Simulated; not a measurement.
How much do the gradients of HfBe13 depend on the method?

Cell: a computed structure from the Materials Project (it need not be an observed phase), taken as it stands.

Space group Fm-3c (No. 226); a = 9.9611 Å.

```
site  Wyckoff  site symmetry       x       y       z
  Hf       8a            432  0.2500  0.7500  0.7500
 Be3      96i            m..  0.1162  0.6777  0.5000
 Be5       8b           m-3.  0.0000  0.5000  0.5000
```

One atom of each set is listed; the run and its k-mesh use a cell of 28 atoms with edges of 7.04, 7.04, 7.04 Å.

First run. All values are calculated (DFT, PBE, plane waves and PAW, scalar-relativistic, 420 eV cutoff, Γ-centred 6×6×6 k-points, Fermi–Dirac smearing 0.05 eV), not measured.

| site | V_zz (10²¹ V/m²) | η |
| --- | --- | --- |
| Be3 | -0.12 | 0.83 |

Second run. The same atoms and settings, except that the functional is r2SCAN and the cutoff is 500 eV.

Task: Given the first result, estimate the second.

Result: 

```
site   V_zz     η  change of V_zz
 Be3  -0.10  0.95           +0.02
```

No V_zz moves by more than 0.02. Sites without a gradient aren't listed.

The run finds no gap above 0.1 eV (a metal, or nearly one), so the gradients can move by 10 % or more with the k-mesh.

Of two timed runs behind this (inputs of 28 atoms), the shorter took 35 s of wall time and the longer 70 s, on one thread of Arm Neoverse V1. Launch command: `dft run input.yaml --threads 1 --pin off --max-ram 2560MiB --backend cpu --events-out ev --progress --plain --runs-dir out`. The hosts were shared with other jobs. The program was a development build.
